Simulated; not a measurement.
OsO4 on the (110) surface of ZnS, space group F-43m (No. 216) (top face towards +c; held atoms: 1, 2, 3, 4, 5, 6, 7, 8), one molecule per 40.9 Å². Starting structure (flat, lowest atom O over a top S site; the molecule's atoms stand last):

```
CELL_PARAMETERS angstrom
7.60169 0.00000 0.00000
0.00000 5.37521 0.00000
0.00000 0.00000 25.68737
ATOMIC_POSITIONS crystal
Zn 0.25000 0.50000 0.31144
Zn 0.75000 0.50000 0.31144
S 0.50000 0.25000 0.31144
S 0.00000 0.25000 0.31144
Zn 0.50000 0.00000 0.38542
Zn 0.00000 0.00000 0.38542
S 0.75000 0.75000 0.38542
S 0.25000 0.75000 0.38542
Zn 0.75000 0.50253 0.46266
Zn 0.25000 0.50253 0.46266
S 0.00000 0.25215 0.45990
S 0.50000 0.25215 0.45990
Zn 0.00000 0.93400 0.51811
Zn 0.50000 0.93400 0.51811
S 0.25000 0.73087 0.53943
S 0.75000 0.73087 0.53943
Os 0.64873 0.51236 0.66646
O 0.75000 0.73087 0.62780
O 0.49421 0.65556 0.70512
O 0.80325 0.36914 0.70512
O 0.54746 0.29384 0.62780
```

The calculation used DFT PBE+D3(BJ), scalar-relativistic, plane waves, PAW. Settings: cutoff 420 eV, Γ-centred mesh 2×3×1 on the computed 21-atom cell, Gaussian smearing of 0.05 eV; no spin polarisation. A dipole correction removes the field between periodic images along c.

E_ads is per molecule, from the clean relaxed slab and the free relaxed molecule; negative means bound; no zero-point or thermal terms, forces under 0.04 eV/Å, and the free molecule is spin-polarised where open-shell. Heights count from the highest slab atom.

(1) How strongly does it adsorb?

(2) Does the molecule survive, and how close does it come to the surface?

(3) How does the dipole along +c change?

Each end is the local minimum that its start leads to.

## Answers

(1) -0.70 eV.

(2) It stays whole. Its lowest atom lies 1.39 Å over the highest slab atom; shortest contacts O–Zn 2.47 Å.

(3) The dipole changes by +0.091 e·Å a cell.

Wall times, where recorded: PBE+D3(BJ) cell relaxation (2 atoms), 3.5 s; PBE+D3(BJ) single point (3 runs, 5 to 21 atoms), 3.6 to 17 s each; PBE+D3(BJ) relaxation (5 runs, 5 to 21 atoms), 19 s to 9.8 min each. They ran on 4 threads of various AMD EPYC, Arm Neoverse and Intel Xeon processors. Launch command of the longest: `dft run input.yaml --threads 4 --pin off --max-ram 10240MiB --backend cpu --events-out ev --progress --plain --runs-dir out`. The times give a sense of scale, and aren't a controlled comparison. The hosts were shared with other jobs. The program was a development build.
